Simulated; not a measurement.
Relaxing FeCo3

The calculation used an electronic-structure code, DFT PBE, scalar-relativistic, plane waves, PAW. Cutoff 420 eV, Γ-centred k mesh, Gaussian smearing, collinear spin, first started from parallel moments.

This is the end of a relaxation of cell and atoms.

```yaml
crystal:
  lattice:
    - [3.54392, 0.00000, 0.00000]
    - [0.00000, 3.54392, 0.00000]
    - [0.00000, 0.00000, 3.54392]
  atoms:
    - { symbol: Fe, position: [0.00000, 0.00000, 0.00000] }
    - { symbol: Co, position: [0.50000, 0.50000, 0.00000] }
    - { symbol: Co, position: [0.50000, 0.00000, 0.50000] }
    - { symbol: Co, position: [0.00000, 0.50000, 0.50000] }
```

The zero of energy is the elements' standard structures at the same level; no fitted shifts are applied.

What space group does it have?

Pm-3m (No. 221). Conventional cell: a = 3.544 Å. Around Fe lie 12 Co at 2.51 Å; around Co lie 4 Fe at 2.51 Å and 8 Co at 2.51 Å.

How far does it lie from the elements in energy?

0.01 eV/atom.

Is it a metal?

Yes, bands cross the Fermi level on the 14×14×14 mesh.

What net moment does it keep?

1.85 μB per atom, with site moments up to 2.62 μB.

The final run used a 14×14×14 mesh on its 4-atom cell and 0.10 eV smearing. For metals, differences of a few meV/atom aren't resolved.

Timing: 4 timed runs behind this took 16 s to 4.5 min of wall time each, on one thread of Arm Neoverse N1 (where recorded). For example: PBE single point, 16 s; PBE cell relaxation, 4.5 min. This isn't a like-for-like benchmark. Some hosts were shared, and the program was a development build.
